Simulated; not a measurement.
## YAs: pressure against volume per atom

Periodic Kohn-Sham DFT of a crystal at fixed atoms; pressure and stress are positive in compression; the energy is the free energy less that of spherical unpolarised free atoms; site moments are those in the method's own spheres, positive along +z. The results are calculated, by an electronic-structure code.

Cell of the first row (space group Fm-3m, No. 225):
```
CELL_PARAMETERS angstrom
0.00000 2.84400 2.84400
2.84400 0.00000 2.84400
2.84400 2.84400 0.00000
ATOMIC_POSITIONS crystal
Y 0.00000 0.00000 0.00000
As 0.50000 0.50000 0.50000
```

Settings of every row: method frozen-core PAW; functional PBE; relativity scalar; k mesh 12x12x12; filling fermi-dirac; smearing width 0.05 eV; wave cutoff 420 eV; paw set soft_2.

Atom start moment: 0 on all atoms.

| row | volume per atom (Å³) | pressure (GPa) |
| --- | --- | --- |
| 1 | 23.002 | 6.276 |
| 2 | 23.607 | 3.792 |
| 3 | 24.213 | 1.597 |
| 4 | 24.818 | ? |
| 5 | 25.423 | -2.058 |

Question: what pressure should row 4 give?

Worked fit of pressure. Take u = (V_r/V)^(2/3) − 1 with V_r = 23.91 Å³ an atom, which is twice the finite (Eulerian) strain; such expansions in the strain, on which the Birch-Murnaghan equation of state is built, carry the rest volume and the bulk modulus. The shown rows have u = 0.02615, 0.00854, -0.00836, -0.04008. Least squares give pressure = 2.661 + 130.119 × u + 309.1 × u² GPa; a straight line predicts inner rows, each left out in turn, worse (root mean square 0.21 against 0.0056 GPa). The rows lie off it by 0.001, -0.003, 0.002, 0.000. The pressure vanishes at u = -0.0216, or V = 24.7 Å³ an atom, and there the bulk modulus at fixed shape and fractions is B = −V dP/dV = (2/3)(1 + u) dP/du = 76.2 GPa. The withheld row has u = -0.02454, so the fit gives 2.661 + 130.119 × (-0.02454) + 309.1 × (-0.02454)² = -0.346 GPa.

The calculation gave -0.343 GPa. The fit lies 0.003 GPa (0.036 % of the column's range) below it; its largest miss of a shown row is 0.003 GPa.

Time and hardware: 5 timed runs behind this (inputs of 2 atoms) took 3.8 to 13 s of wall time each (median 4.6 s), on one thread (processor not recorded). Launch command: `dft run input.yaml --threads 1 --pin off --max-ram 2048MiB --backend cpu --events-out ev --progress --plain --runs-dir out`. The program was a development build.
